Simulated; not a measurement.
Layered crystal of CdI₂, relaxed:

```
Cd I
1.0
     4.24114    0.00000    0.00000
    -2.12057    3.67294    0.00000
     0.00000    0.00000   27.32099
Cd I
4 8
Direct
  0.33333 0.66667 0.75003
  0.33333 0.66667 0.99995
  0.66667 0.33333 0.25003
  0.66667 0.33333 0.49995
  0.33333 0.66667 0.18670
  0.00000 0.00000 0.81338
  0.00000 0.00000 0.06332
  0.66667 0.33333 0.93663
  0.66667 0.33333 0.68670
  0.00000 0.00000 0.31338
  0.33333 0.66667 0.43663
  0.00000 0.00000 0.56332
```

Theory: DFT PBE+D3(BJ), scalar-relativistic, plane waves, PAW. Cutoff 420 eV; k points 9×9×1 on the computed 12-atom cell (Γ-centred); Gaussian smearing, width 0.02 eV; no spin polarisation.

(1) What does it cost to take out one layer and relax it free-standing?

Gaps are read on the k meshes alone.

Spin-orbit coupling is left out, which matters for the bands of heavy elements. An odd mesh misses points on the zone edge, so a gap read on it can be too wide.

Results:

(1) 14.0 meV/Å² (73 meV/atom). The layer's area changes by 0.0 %. The gap on the mesh goes from 2.26 eV to 2.50 eV. The layer is isolated along c and computed on a 9×9×1 mesh.

The reference crystal is a form of CdI2, which isn't its usual structure.

Run times: of two of the runs behind this (PBE+D3(BJ) cell relaxation; inputs of 3 to 12 atoms), the shorter needed 40 s of wall time and the longer 77 s, on one thread (processor not recorded). Launch command: `dft run input.yaml --threads 1 --pin off --max-ram 3072MiB --backend cpu --events-out ev --progress --plain --runs-dir out`. The program was a development build.
